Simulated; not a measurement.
Single sheet of MoSe₂:

```xyz
3
Lattice="3.2822 0.0000 0.0000 -1.6411 2.8425 0.0000 0.0000 0.0000 32.6832" Properties=species:S:1:pos:R:3 pbc="T T F"
Se    0.0000    1.8950   14.6662
Mo    0.0000    0.0000   16.3412
Se    0.0000    1.8950   18.0163
```

Theory: DFT PBE+D3(BJ), scalar-relativistic, plane waves, PAW. Settings: cutoff 420 eV, Γ-centred mesh 12×12×1 on the computed 6-atom cell, Gaussian smearing of 0.02 eV; no spin polarisation. No periodic images along c.

Two copies are stacked at this cell; shifts count in fractions of a and b, turns are about the origin, and heights relax. Binding counts from two free sheets, negative where bound; one atom of each layer keeps its place in the plane.

Q: Order the stackings from most to least strongly bound.
A. Upper layer turned by 180 degrees and shifted by (0.667, 0.333)
B. Upper layer shifted by (0.667, 0.333)
C. Upper layer turned by 180 degrees and shifted by (0.333, 0.667)
D. Upper layer turned by 180 degrees and shifted by (0.5, 0)
E. Upper layer shifted by (0.5, 0)
F. Upper layer turned by 180 degrees and shifted by (0, 0)
G. Upper layer shifted by (0.333, 0.667)
H. Upper layer shifted by (0, 0)

A: C (-33.9 meV/Å²), G (-33.6 meV/Å²), B (-33.6 meV/Å²), E (-31.0 meV/Å²), F (-30.9 meV/Å²), D (-26.7 meV/Å²), A (-22.8 meV/Å²), H (-22.3 meV/Å²).

The reference crystal is a form of MoSe2, which isn't its usual structure.

Wall times, where recorded: PBE+D3(BJ) cell relaxation (2 runs, 3 atoms), 6.3 to 42 s each on 1 to 4 threads; PBE+D3(BJ) relaxation (8 runs, 6 atoms), 54 s to 3 min each on 4 threads. They ran on various AMD EPYC, Arm Neoverse and Intel Xeon processors. This isn't a like-for-like benchmark. The hosts were shared, so the times are rough. The program was a development build.
